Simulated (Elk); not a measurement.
Runs of Elk 11.2.3 (patched build) on Pb. The structure is cubic, space group Fm-3m (No. 225). The conventional cell has a = 4.950 Å, b = 4.950 Å, c = 4.950 Å, α = 90.00°, β = 90.00°, γ = 90.00°. Pb (site symmetry m-3m) is surrounded by 12 Pb at 3.50 Å. 

```csv
task,level,potentials or basis,spin,gmaxvr,lmaxapw,nxlo,lorbcnd,nempty,rgkmax,gap on the mesh (eV),V0 of scaled cells (Å³/atom),B0 (GPa)
equation of state,PBEsol,APW+lo converged,off,20,10,2,yes,8,10,-,29.96,(a)
single point,PBE,APW+lo converged,off,20,10,2,yes,8,10,none,-,-
single point,PBEsol,APW+lo converged,off,20,10,2,yes,8,10,none,-,-
equation of state,LDA,APW+lo converged,off,20,10,2,yes,8,10,-,29.02,55
```

Alike in all rows: cell as given; k mesh 9 × 9 × 9; smearing fermi-dirac 0.05 eV.

Q: Estimate the missing entries.

A: (a) 49.

A k mesh can miss the band edges, and the runs leave out spin-orbit coupling on Pb.

A gap of «none» marks a metal or a gap under the smearing width.

Not every run made on this cell is shown here.

Wall-clock times: PBE single point, 16 s on 4 threads; PBEsol single point (2 runs), 14 to 53 s each on 2 to 4 threads; LDA equation of state, 94 s on 2 threads. They ran on various AMD EPYC and Arm Neoverse processors. The times give a sense of scale, and aren't a controlled comparison. The hosts were shared with other jobs.
